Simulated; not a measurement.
AgNbO3 (Cmcm) from a database of computed structures, relaxed with r2SCAN. It is orthorhombic, Cmcm (No. 63); conventional cell a = 7.806 Å, b = 7.871 Å, c = 7.884 Å, 12.11 Å³ an atom. Nb is surrounded by 6 O at 1.99 Å; Ag is surrounded by 4 O at 2.41–2.51 Å; Ag is surrounded by 6 O at 2.56–2.65 Å; O is surrounded by 2 Nb at 1.99 Å and 2 Ag at 2.56 Å; O is surrounded by 2 Nb at 1.99 Å and 1 Ag at 2.41 Å; O is surrounded by 2 Nb at 1.99 Å and 2 Ag at 2.51–2.65 Å.

```cif
data_structure
_symmetry_space_group_name_H-M 'Cmcm'
_symmetry_Int_Tables_number 63
_cell_length_a 7.8064
_cell_length_b 7.8707
_cell_length_c 7.8841
_cell_angle_alpha 90.000
_cell_angle_beta 90.000
_cell_angle_gamma 90.000
_cell_volume 484.42
loop_
_atom_site_label
_atom_site_type_symbol
_atom_site_symmetry_multiplicity
_atom_site_Wyckoff_symbol
_atom_site_fract_x
_atom_site_fract_y
_atom_site_fract_z
_atom_site_occupancy
Nb1 Nb 8 d 0.25000 0.75000 0.00000 1
Ag1 Ag 4 c 0.50000 0.49397 0.75000 1
Ag2 Ag 4 c 0.50000 0.99586 0.75000 1
O1 O 8 e 0.70919 0.00000 0.00000 1
O2 O 8 f 0.50000 0.71132 0.96551 1
O3 O 8 g 0.71511 0.25646 0.75000 1
```

The questions ask for values computed with an electronic-structure code on this geometry. No spin polarisation and no zero-point or thermal motion.

Task: Is there a gap with r2SCAN, and of what kind?

Result: r2SCAN gives a direct gap of 1.41 eV at Y.

Task: How does the gap change from r2SCAN to PBE (6×6×4)?

Result: With PBE the gap is 1.11 eV and direct, at Y. The gap differs by -0.30 eV from r2SCAN's.

Task: How does the gap change from r2SCAN to HSE06 (4×4×2)?

Result: HSE06 gives a direct gap of 2.42 eV at Y. The gap differs by +1.01 eV from r2SCAN's.

Task: What are ε∞ and the Born charges with r2SCAN?

Result: ε∞: 7.19, 7.28 and 7.21 along x, y and z. Born charges, averaged over directions: Nb +9.45, Ag +1.42 to +1.48, O -3.65 to -3.59 e. The program notes that the ground state's band table doesn't vouch for all the bands that the response reads.

Spin-orbit coupling is left out.

The meshes of the hybrids are coarse, so their gaps aren't converged to the digits shown.

Run times: 6 timed runs behind this (inputs of 20 atoms) took 11 s to 3.4 min of wall time each (median 19 s), on one NVIDIA H100 GPU, with 2 threads of AMD EPYC 7R13 (Zen 3). Of these: r2SCAN single point, 11 s; PBE band structure, 16 s; r2SCAN relaxation, 18 s; PBE relaxation, 20 s; HSE06 single point, 2.3 min. The times give a sense of scale, and aren't a controlled comparison. The hosts were shared, and the program was a development build.
